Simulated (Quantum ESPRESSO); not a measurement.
# Bi2Se3 (Paraguanajuatite) (R-3m) in Quantum ESPRESSO: a series of runs

Runs on Bi2Se3 (Paraguanajuatite). Level: PBE. Tasks: single point, equation of state.

Everything below comes from runs of Quantum ESPRESSO 7.5. Logs are shortened: lines on timing, memory, paths and dates and some standing lists are left out, and cuts for length are marked.

## 1. The crystal as given

The structure is trigonal, space group R-3m (No. 166). The conventional cell has a = 4.143 Å, b = 4.143 Å, c = 28.636 Å, α = 90.00°, β = 90.00°, γ = 120.00°. Around Bi (site symmetry 3m) lie 6 Se at 2.85 to 3.07 Å. Se (site symmetry 3m) has 3 Bi at 2.85 Å as nearest neighbours. Se (site symmetry -3m) is surrounded by 6 Bi at 3.07 Å.

## 2. Single point, PBE, 26.68 Å³/atom

Input file pw.in:

```
&CONTROL
  calculation = 'scf'
  prefix = 'pwscf'
  outdir = './tmp'
  pseudo_dir = './pseudo'
  tprnfor = .true.
  tstress = .true.
  disk_io = 'nowf'
/
&SYSTEM
  ibrav = 0
  nat = 5
  ntyp = 2
  ecutwfc = 45
  ecutrho = 360
  nbnd = 33
  occupations = 'smearing'
  smearing = 'fd'
  degauss = 0.00367493
/
&ELECTRONS
  conv_thr = 1d-09
  electron_maxstep = 120
  mixing_beta = 0.5
/
ATOMIC_SPECIES
Bi   208.9804 bi_pbe_v1.uspp.F.UPF
Se    78.9710 se_pbe_v1.uspp.F.UPF
CELL_PARAMETERS angstrom
   2.0292126242    1.1715664548    9.3504759364
  -2.0292126242    1.1715664548    9.3504759364
   0.0000000000   -2.3431329097    9.3504759364
ATOMIC_POSITIONS crystal
Bi     0.5992000000    0.5992000000    0.5992000000
Bi     0.4008000000    0.4008000000    0.4008000000
Se     0.7883000000    0.7883000000    0.7883000000
Se     0.2117000000    0.2117000000    0.2117000000
Se     0.0000000000    0.0000000000    0.0000000000
K_POINTS automatic
8 8 8 0 0 0
```

Potentials or basis: GBRV 1.5 PBE.

Launch:

```sh
$ OMP_NUM_THREADS=1 mpirun -n 2 pw.x -nk 2 -in pw.in > pw.out
```

pw.out:

```text
This program is part of the open-source Quantum ESPRESSO suite
     for quantum simulation of materials; please cite
[... 6 lines left out ...]
     using ibrav=0 with symmetry is DISCOURAGED, use correct ibrav instead

     K-points division:     npool     =       2
     Subspace diagonalization in iterative solution of the eigenvalue problem:
     a serial algorithm will be used

     G-vector sticks info
     --------------------
     sticks:   dense  smooth     PW     G-vecs:    dense   smooth      PW
     Sum        3909    1957    619               103745    36771    6505

     Using Slab Decomposition

     bravais-lattice index     =            0
     lattice parameter (alat)  =      18.2162  a.u.
     unit-cell volume          =     900.0695 (a.u.)^3
     number of atoms/cell      =            5
     number of atomic types    =            2
     number of electrons       =        48.00
     number of Kohn-Sham states=           33
     kinetic-energy cutoff     =      45.0000  Ry
     charge density cutoff     =     360.0000  Ry
     scf convergence threshold =      1.0E-09
     mixing beta               =       0.5000
     number of iterations used =            8  plain     mixing
     Exchange-correlation= SLA  PW   PBE  PBE
                           (   1   4   3   4   0   0   0)

     celldm(1)=  18.216183  celldm(2)=   0.000000  celldm(3)=   0.000000
     celldm(4)=   0.000000  celldm(5)=   0.000000  celldm(6)=   0.000000

     crystal axes: (cart. coord. in units of alat)
               a(1) = (   0.210508   0.121537   0.970008 )
               a(2) = (  -0.210508   0.121537   0.970008 )
               a(3) = (   0.000000  -0.243074   0.970008 )

     reciprocal axes: (cart. coord. in units 2 pi/alat)
               b(1) = (  2.375204  1.371325  0.343640 )
               b(2) = ( -2.375204  1.371325  0.343640 )
               b(3) = (  0.000000 -2.742650  0.343640 )

     PseudoPot. # 1 for Bi read from file:
     bi_pbe_v1.uspp.F.UPF
     Pseudo is Ultrasoft + core correction, Zval = 15.0
     Generated by new atomic code, or converted to UPF format
     Using radial grid of  899 points,  6 beta functions with:
                l(1) =   0
                l(2) =   0
                l(3) =   1
                l(4) =   1
                l(5) =   2
                l(6) =   2
     Q(r) pseudized with  6 coefficients,  rinner =    1.000   1.000   1.000
                                                       1.000   1.000

     PseudoPot. # 2 for Se read from file:
     se_pbe_v1.uspp.F.UPF
     Pseudo is Ultrasoft + core correction, Zval =  6.0
     Generated by new atomic code, or converted to UPF format
     Using radial grid of  877 points,  6 beta functions with:
                l(1) =   0
                l(2) =   0
                l(3) =   1
                l(4) =   1
                l(5) =   2
                l(6) =   2
     Q(r) pseudized with  8 coefficients,  rinner =    1.300   1.300   1.300
                                                       1.300   1.300

     atomic species   valence    mass     pseudopotential
     Bi               15.00   208.98040     Bi( 1.00)
     Se                6.00    78.97100     Se( 1.00)

     12 Sym. Ops., with inversion, found

   Cartesian axes

     site n.     atom                  positions (alat units)
         1        Bi     tau(   1) = (   0.0000000  -0.0000000   1.7436860  )
         2        Bi     tau(   2) = (   0.0000000  -0.0000000   1.1663373  )
         3        Se     tau(   3) = (  -0.0000000  -0.0000000   2.2939714  )
         4        Se     tau(   4) = (  -0.0000000  -0.0000000   0.6160519  )
         5        Se     tau(   5) = (   0.0000000   0.0000000   0.0000000  )

     number of k points=    65  Fermi-Dirac smearing, width (Ry)=  0.0037
                       cart. coord. in units 2pi/alat
        k(    1) = (   0.0000000   0.0000000   0.0000000), wk =   0.0039062
        k(    2) = (   0.0000000  -0.3428312   0.0429550), wk =   0.0234375
        k(    3) = (   0.0000000  -0.6856624   0.0859100), wk =   0.0234375
        k(    4) = (   0.0000000  -1.0284936   0.1288649), wk =   0.0234375
        k(    5) = (   0.0000000   1.3713248  -0.1718199), wk =   0.0117188
        k(    6) = (  -0.2969005  -0.1714156   0.0859100), wk =   0.0234375
[... 57 lines left out ...]
        k(   64) = (   2.0783037   0.8570780  -0.1718199), wk =   0.0234375
        k(   65) = (   0.0000000   0.0000000  -0.5154598), wk =   0.0039062

     Dense  grid:   103745 G-vectors     FFT dimensions: ( 120, 120, 120)

     Smooth grid:    36771 G-vectors     FFT dimensions: (  80,  80,  80)

     Initial potential from superposition of free atoms

     starting charge      45.9997, renormalised to      48.0000

     negative rho (up, down):  8.672E-02 0.000E+00
     Starting wfcs are   30 randomized atomic wfcs +    3 random wfcs

     Self-consistent Calculation

     iteration #  1     ecut=    45.00 Ry     beta= 0.50
     Davidson diagonalization with overlap
     ethr =  1.00E-02,  avg # of iterations =  6.8

     negative rho (up, down):  8.144E-02 0.000E+00
[... 37 lines left out ...]
     total energy              =    -501.47388296 Ry
     estimated scf accuracy    <       0.00058058 Ry

     iteration #  6     ecut=    45.00 Ry     beta= 0.50
     Davidson diagonalization with overlap
     c_bands:  1 eigenvalues not converged
     ethr =  1.21E-06,  avg # of iterations =  4.6

     negative rho (up, down):  8.357E-02 0.000E+00

     total energy              =    -501.47396590 Ry
     estimated scf accuracy    <       0.00004746 Ry
[... 37 lines left out ...]
     iteration # 11     ecut=    45.00 Ry     beta= 0.50
     Davidson diagonalization with overlap
     ethr =  3.91E-12,  avg # of iterations =  2.5

     negative rho (up, down):  8.362E-02 0.000E+00

     End of self-consistent calculation

          k = 0.0000 0.0000 0.0000 (  4609 PWs)   bands (ev):

   -14.3631 -14.3631 -14.3605 -14.3605 -14.3488 -14.3455 -14.3351 -14.3351
   -14.3313 -14.3313  -6.1209  -5.3142  -4.3565  -0.7295   0.1361   6.5032
     6.6101   6.7709   6.7709   6.7922   6.7922   7.4793   7.4793   8.8900
     9.0521  10.2096  10.2096  10.9951  11.6591  11.6591  14.5804  15.7807
    15.9011
[... 323 lines left out ...]
   -14.3768 -14.3734 -14.3607 -14.3501 -14.3416 -14.3382 -14.3301 -14.3293
   -14.3245 -14.3227  -3.9058  -3.8542  -3.7736  -2.2429  -2.1128   3.5205
     3.9648   4.3541   4.4921   5.1292   5.6802   7.1411   7.7548   8.1998
    10.4114  10.8990  11.4704  13.0255  13.3902  13.9139  14.0646  15.9070
    16.2461

          k = 1.4845-0.1714-0.1718 (  4604 PWs)   bands (ev):

   -14.3770 -14.3734 -14.3605 -14.3502 -14.3416 -14.3382 -14.3301 -14.3293
   -14.3247 -14.3225  -3.9254  -3.8165  -3.7935  -2.2449  -2.1019   3.2766
     3.9400   4.0693   5.0910   5.6745   6.0211   6.4478   7.4551   7.5164
    11.1649  11.5409  12.0447  12.7075  12.7828  13.3877  14.6825  14.8123
    15.9507
[... 171 lines left out ...]
   -14.3631 -14.3631 -14.3604 -14.3604 -14.3485 -14.3457 -14.3351 -14.3351
   -14.3312 -14.3312  -5.9505  -5.6800  -4.0197  -1.2719   0.6262   5.8754
     6.6553   6.6553   7.0507   7.0507   7.2812   7.2868   7.2868   8.4166
     9.4452  10.5526  10.5526  11.0015  11.2747  11.2747  14.5209  15.4293
    15.4293

     the Fermi energy is     8.9717 ev

!    total energy              =    -501.47400712 Ry
     estimated scf accuracy    <          1.3E-10 Ry
     smearing contrib. (-TS)   =      -0.00002017 Ry
     internal energy E=F+TS    =    -501.47398695 Ry

     The total energy is F=E-TS. E is the sum of the following terms:
     one-electron contribution =    -123.71202838 Ry
     hartree contribution      =      89.72557854 Ry
     xc contribution           =    -218.54091526 Ry
     ewald contribution        =    -248.94662186 Ry

     convergence has been achieved in  11 iterations

     negative rho (up, down):  8.362E-02 0.000E+00

     Forces acting on atoms (cartesian axes, Ry/au):

     atom    1 type  1   force =     0.00000000   -0.00000000    0.01441541
     atom    2 type  1   force =    -0.00000000    0.00000000   -0.01441541
     atom    3 type  2   force =    -0.00000000   -0.00000000    0.02686682
     atom    4 type  2   force =     0.00000000    0.00000000   -0.02686682
     atom    5 type  2   force =    -0.00000000   -0.00000000    0.00000000

     Total force =     0.043119     Total SCF correction =     0.000037

     Computing stress (Cartesian axis) and pressure

     negative rho (up, down):  8.362E-02 0.000E+00
          total   stress  (Ry/bohr**3)                   (kbar)     P=       71.94
   0.00049079  -0.00000000  -0.00000000           72.20       -0.00       -0.00
   0.00000000   0.00049079   0.00000000            0.00       72.20        0.00
  -0.00000000   0.00000000   0.00048554           -0.00        0.00       71.43

=------------------------------------------------------------------------------=
   JOB DONE.
=------------------------------------------------------------------------------=
```

Run time: 8.8 min. Hardware: 2 MPI ranks of Arm Neoverse V1, shared host; peak memory 0.98 GiB.

What came out:

```
Free energy            : -6822.9014 eV
Pressure               : 7.2 GPa
Largest force          : 0.691 eV/Å
Band gap on the k mesh : 0.16 eV, direct
```

Caveat: spin-orbit coupling is left out, which as a rule narrows the gap of such compounds by several tenths of an eV.

## 3. Single point, PBE, 27.24 Å³/atom

Edit pw.in of step 2 so:

```diff
@@ -29,5 +29,5 @@
 CELL_PARAMETERS angstrom
-   2.0292126242    1.1715664548    9.3504759364
-  -2.0292126242    1.1715664548    9.3504759364
-   0.0000000000   -2.3431329097    9.3504759364
+   2.0435033248    1.1798171946    9.4163265280
+  -2.0435033248    1.1798171946    9.4163265280
+   0.0000000000   -2.3596343894    9.4163265280
 ATOMIC_POSITIONS crystal
```

Potentials or basis: GBRV 1.5 PBE.

Launch:

```sh
$ OMP_NUM_THREADS=1 mpirun -n 2 pw.x -nk 2 -in pw.in > pw.out
```

Wall time 9 min (2 MPI ranks of Arm Neoverse V1, shared host); peak memory 0.98 GiB.

The run converged. Its results:

```
Free energy            : -6823.0146 eV
Pressure               : 5.4 GPa
Largest force          : 0.502 eV/Å
Band gap on the k mesh : 0.18 eV, direct
```

Caveat: spin-orbit coupling is left out, which as a rule narrows the gap of such compounds by several tenths of an eV.

## 4. Single point, PBE, 27.81 Å³/atom

Edit pw.in of step 3 so:

```diff
@@ -29,5 +29,5 @@
 CELL_PARAMETERS angstrom
-   2.0435033248    1.1798171946    9.4163265280
-  -2.0435033248    1.1798171946    9.4163265280
-   0.0000000000   -2.3596343894    9.4163265280
+   2.0575968965    1.1879541221    9.4812687632
+  -2.0575968965    1.1879541221    9.4812687632
+   0.0000000000   -2.3759082442    9.4812687632
 ATOMIC_POSITIONS crystal
```

Launch:

```sh
$ OMP_NUM_THREADS=1 mpirun -n 2 pw.x -nk 2 -in pw.in > pw.out
```

Wall time 9.1 min (2 MPI ranks of Arm Neoverse V1, shared host); peak memory 0.98 GiB.

The run converged. Its results:

* Free energy: -6823.0981 eV
* Pressure: 3.8 GPa
* Largest force: 0.326 eV/Å
* Band gap on the k mesh: 0.20 eV, direct

Caveat: spin-orbit coupling is left out, which as a rule narrows the gap of such compounds by several tenths of an eV.

## 5. Single point, PBE, 28.38 Å³/atom

Edit pw.in of step 4 so:

```diff
@@ -29,5 +29,5 @@
 CELL_PARAMETERS angstrom
-   2.0575968965    1.1879541221    9.4812687632
-  -2.0575968965    1.1879541221    9.4812687632
-   0.0000000000   -2.3759082442    9.4812687632
+   2.0715000000    1.1959810826    9.5453333333
+  -2.0715000000    1.1959810826    9.5453333333
+   0.0000000000   -2.3919621653    9.5453333333
 ATOMIC_POSITIONS crystal
```

Launch:

```sh
$ OMP_NUM_THREADS=1 mpirun -n 2 pw.x -nk 2 -in pw.in > pw.out
```

Run time: 9 min. Hardware: 2 MPI ranks of Arm Neoverse V1, shared host; peak memory 1 GiB.

Results (log left out):

```yaml
Free_energy: -6823.1548 eV
Pressure: 2.4 GPa
Largest_force: 0.167 eV/Å
Band_gap_on_the_k_mesh: 0.22 eV, direct
```

Caveat: spin-orbit coupling is left out, which as a rule narrows the gap of such compounds by several tenths of an eV.

## 6. Single point, PBE, 28.95 Å³/atom

Edit pw.in of step 5 so:

```diff
@@ -29,5 +29,5 @@
 CELL_PARAMETERS angstrom
-   2.0715000000    1.1959810826    9.5453333333
-  -2.0715000000    1.1959810826    9.5453333333
-   0.0000000000   -2.3919621653    9.5453333333
+   2.0852189429    1.2039017179    9.6085493036
+  -2.0852189429    1.2039017179    9.6085493036
+   0.0000000000   -2.4078034360    9.6085493036
 ATOMIC_POSITIONS crystal
```

Potentials or basis: GBRV 1.5 PBE.

Launch:

```sh
$ OMP_NUM_THREADS=1 mpirun -n 2 pw.x -nk 2 -in pw.in > pw.out
```

Run time: 9 min. Hardware: 2 MPI ranks of Arm Neoverse V1, shared host; peak memory 1 GiB.

The run converged. Its results:

* Free energy: -6823.1875 eV
* Pressure: 1.1 GPa
* Largest force: 0.107 eV/Å
* Band gap on the k mesh: 0.23 eV, direct

Caveat: spin-orbit coupling is left out, which as a rule narrows the gap of such compounds by several tenths of an eV.

## 7. Equation of state, PBE

This step only gathers the single runs of the series.

What came out:

```yaml
Equilibrium_volume: "29.54 Å³/atom (rough: see the caveat)"
Bulk_modulus_at_fixed_shape_and_positions: 57 GPa (rough)
```

Energy against volume, from the lowest point:
| volume (Å³/atom) | energy (meV/atom) |
| --- | --- |
| 26.675 | 57.21 |
| 27.243 | 34.58 |
| 27.810 | 17.88 |
| 28.378 | 6.54 |
| 28.946 | 0.00 |

Caveat: the minimum lies near or beyond the end of the volumes run; the cell was scaled at fixed shape and fractional positions, which overstates the stiffness of a crystal with free parameters, most of all of layers and chains; spin-orbit coupling is left out, which moves the levels of the heavy elements.
